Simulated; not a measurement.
**Where the states of LaGeAu lie**

Space group P6_3mc (No. 186). a = 4.462 Å, b = 4.462 Å, c = 8.161 Å, α = 90.00°, β = 90.00°, γ = 120.00°
```tsv
atom	site	symmetry	x	y	z
La	2a	3m.	0.0000	0.0000	0.0096
Ge	2b	3m.	0.3333	0.6667	0.7773
Au	2b	3m.	0.3333	0.6667	0.2500
```

The runs use the primitive cell with vectors (4.462, 0.000, 0.000), (-2.231, 3.864, 0.000), (0.000, 0.000, 8.161) Å, to which the k mesh refers.

The cell is COD entry 1510164, as deposited and not checked against the literature; nothing was relaxed.

Spin–orbit coupling is left out, though it moves levels of the heavy atoms by tenths of an eV or more.

Theory: DFT, PBE, all-electron LAPW, scalar-relativistic.

Numerical set-up: a Γ-centred 9×9×5 k mesh, Fermi–Dirac smearing of 0.05 eV, basis error target 1 meV/atom, no spin polarisation.

States per eV and cell, averaged over 0.6 eV, from -9.4 to 1.8 eV, with energies (bin centres) from the Fermi level; empty bins are left out. The partial columns, the largest 5 alone, are projections on Löwdin-orthogonalised atomic shells (those that the program's projection atoms carry: the occupied ones and, for some elements, an empty d or f shell; other empty shells have no column), summed over atoms of an element. Weights on diffuse s and p shells depend on that basis and aren't pure angular character.

| E (eV) | total | La 4f | Au 5d | La 5d | Ge 4p | Ge 4s |
| --- | --- | --- | --- | --- | --- | --- |
| -9.2 | 4.02 | 0.01 | 0.50 | 0.45 | 0.03 | 2.22 |
| -8.6 | 2.16 | 0.01 | 0.35 | 0.21 | 0.01 | 1.36 |
| -6.2 | 1.19 | 0.00 | 0.79 | 0.07 | 0.22 | 0.01 |
| -5.6 | 9.24 | 0.03 | 6.14 | 0.49 | 1.61 | 0.04 |
| -5.0 | 18.12 | 0.06 | 16.33 | 0.59 | 0.63 | 0.02 |
| -4.4 | 6.57 | 0.03 | 4.80 | 0.50 | 0.25 | 0.21 |
| -3.8 | 2.22 | 0.02 | 0.98 | 0.31 | 0.30 | 0.26 |
| -3.2 | 1.41 | 0.02 | 0.34 | 0.29 | 0.32 | 0.15 |
| -2.6 | 1.27 | 0.02 | 0.19 | 0.26 | 0.46 | 0.09 |
| -2.0 | 3.38 | 0.06 | 0.31 | 0.83 | 1.64 | 0.09 |
| -1.4 | 3.35 | 0.10 | 0.31 | 0.91 | 1.61 | 0.08 |
| -0.8 | 5.89 | 0.25 | 0.52 | 1.77 | 2.95 | 0.04 |
| -0.2 | 0.90 | 0.08 | 0.07 | 0.35 | 0.29 | 0.01 |
| 0.4 | 5.02 | 0.44 | 0.25 | 3.31 | 0.43 | 0.03 |
| 1.0 | 1.77 | 0.53 | 0.08 | 0.81 | 0.13 | 0.03 |
| 1.6 | 23.88 | 19.81 | 0.32 | 2.39 | 0.41 | 0.15 |

Q: Which of the resolved shells contributes most within 0.3 eV of the Fermi level?

A: La 5d, with 64 % of all states there; Ge 4p follows with 12 %.

Q: Where is the centre of the filled Au 5d states between -14 eV and the top of the filled states?

A: -4.99 eV from the Fermi level.

The run behind this (6 atoms in its input) took 2.9 min (wall time) on 2 threads (processor not recorded). The program was a development build.
